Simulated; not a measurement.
Set up this calculation, as the native input.

| Quantity | Value |
| --- | --- |
| Task | relaxation of cell and atoms |
| Functional | PBE |
| Potentials or basis | all-electron LAPW, scalar-relativistic |
| Basis error allowed | 0.001 eV/atom |
| k mesh | 8 × 8 × 8 |
| Occupations | fermi-dirac, width 0.05 eV |
| Spin | no spin polarisation |
| Target pressure | 5 GPa |

LaSe:

```xyz
2
Lattice="0.0000 3.0300 3.0300 3.0300 0.0000 3.0300 3.0300 3.0300 0.0000" Properties=species:S:1:pos:R:3 pbc="T T T"
La    0.0000    0.0000    0.0000
Se    3.0300    3.0300    3.0300
```

One way to write it, as run:

input.yaml

```yaml
crystal:
  lattice:
    - [0.0, 3.03, 3.03]
    - [3.03, 0.0, 3.03]
    - [3.03, 3.03, 0.0]
  atoms:
    - { symbol: La, position: [0.0, 0.0, 0.0] }
    - { symbol: Se, position: [0.5, 0.5, 0.5] }
kpoints:
  mp_grid: { grid: [8, 8, 8] }
scf:
  occupations: { method: fermi_dirac, width: 0.05 }
hamiltonian:
  xc: pbe
  pseudopotentials: { kind: all_electron, lapw: { basis_error: 0.001 } }
output:
  forces: true
  stress: true
relax:
  f_tol: 0.02
  max_steps: 60
  cell: { p_target: 5.0 }
```

Potentials or basis: all-electron LAPW, scalar-relativistic.

The run is started by

```bash
$ dft run input.yaml --threads 2 --pin off --max-ram 6144MiB --backend cpu --events-out ev --progress --plain --runs-dir out
```

Results of the run:

The relaxed volume is 26.74 Å³/atom and the relaxed cell is a = 4.229 Å, b = 4.229 Å, c = 4.229 Å, α = 60.00°, β = 60.00°, γ = 60.00°. The space group after relaxing (to 0.05 Å) is Fm-3m (No. 225). The energy change on relaxing (the enthalpy is what falls) is +22.4 meV/atom, the ionic steps are 4 and the pressure after relaxing is 5.0 GPa.

Run time: 12 s on 2 threads of Arm Neoverse V2 (shared host), peak memory 0.31 GiB.
